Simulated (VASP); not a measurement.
# TiH2: relaxation of the atoms with PBE

TiH2:

```
Ti H
1.0
    -1.59650    1.59650    2.13350
     1.59650   -1.59650    2.13350
     1.59650    1.59650   -2.13350
Ti H
1 2
Direct
  0.00206 0.00571 0.00884
  0.24455 0.74272 0.49785
  0.75736 0.24816 0.50643
```

The cell isn't the ideal one: atoms moved at random, drawn with an rms of 0.02 Å.

```
Program                   : VASP 6.6.1
Task                      : relaxation of the atoms
Functional                : PBE
Potentials or basis       : VASP PAW PBE potentials, release 64 (Ti_pv, H)
Cutoff                    : 520 eV
k mesh                    : 9 × 9 × 9
Occupations               : gaussian, width 0.1 eV
Spin                      : non-collinear spin, ferromagnetic start
Starting moments          : [[1.0, 0.0, 0.0], [0.0, 0.0, 0.0], [0.0, 0.0, 0.0]] μB
Atoms held fixed (from 0) : [0]
Further INCAR settings    : ALGO = Normal; EDIFF = 1e-07; IBRION = 2; EDIFFG = -0.005; NSW = 40
```

```json
{
  "Energy gained by relaxing": "1.6 meV/atom",
  "Ionic steps": "6",
  "Pressure after relaxing": "-1.0 GPa",
  "Band gap on the k mesh": "none (metal or under the smearing width)",
  "Net moment": "0.00 μB per cell",
  "Valence electrons inside the program's atomic spheres": "Ti 8.66; H 0.60"
}
```

Stress tensor (GPa, compression positive):
```
-0.74  0.00  0.00
 0.00 -0.78  0.02
 0.00  0.02 -1.52
```

Step by step:
| step | energy change (eV) | largest force (eV/Å) | pressure (GPa) |
| --- | --- | --- | --- |
| 1 | 0.0000 | 0.2390 | -0.94 |
| 2 | -0.0021 | 0.1860 | -0.97 |
| 3 | -0.0047 | 0.0406 | -1.01 |
| 4 | -0.0047 | 0.0370 | -1.01 |
| 5 | -0.0048 | 0.0228 | -1.01 |
| 6 | -0.0049 | 0.0034 | -1.01 |

Final structure:
```cif
data_structure
_symmetry_space_group_name_H-M 'P 1'
_symmetry_Int_Tables_number 1
_cell_length_a 3.1064
_cell_length_b 3.1064
_cell_length_c 3.1064
_cell_angle_alpha 118.146
_cell_angle_beta 118.146
_cell_angle_gamma 93.243
_cell_volume 21.75
loop_
_atom_site_label
_atom_site_type_symbol
_atom_site_fract_x
_atom_site_fract_y
_atom_site_fract_z
_atom_site_occupancy
Ti1 Ti 0.00206 0.00571 0.00884 1
H1 H 0.25214 0.75559 0.50885 1
H2 H 0.75205 0.25572 0.50864 1
```

Levels at points of the mesh, in eV from the Fermi level:
| k point | band 9 | band 10 | band 11 | band 12 | band 13 | band 14 | band 15 | band 16 |
| --- | --- | --- | --- | --- | --- | --- | --- | --- |
| (0.00, 0.00, 0.00) | -0.34 | -0.34 | -0.34 | -0.34 | -0.06 | -0.06 | 0.58 | 0.58 |

Moments on the atoms (μB; x, y, z):
```
Ti  0.00 0.00 0.00
H   0.00 0.00 0.00
H   0.00 0.00 0.00
```

It took 20 min on 1 thread of Intel(R) Xeon(R) Platinum 8488C (Sapphire Rapids), on a shared host, peak memory 0.6 GiB.
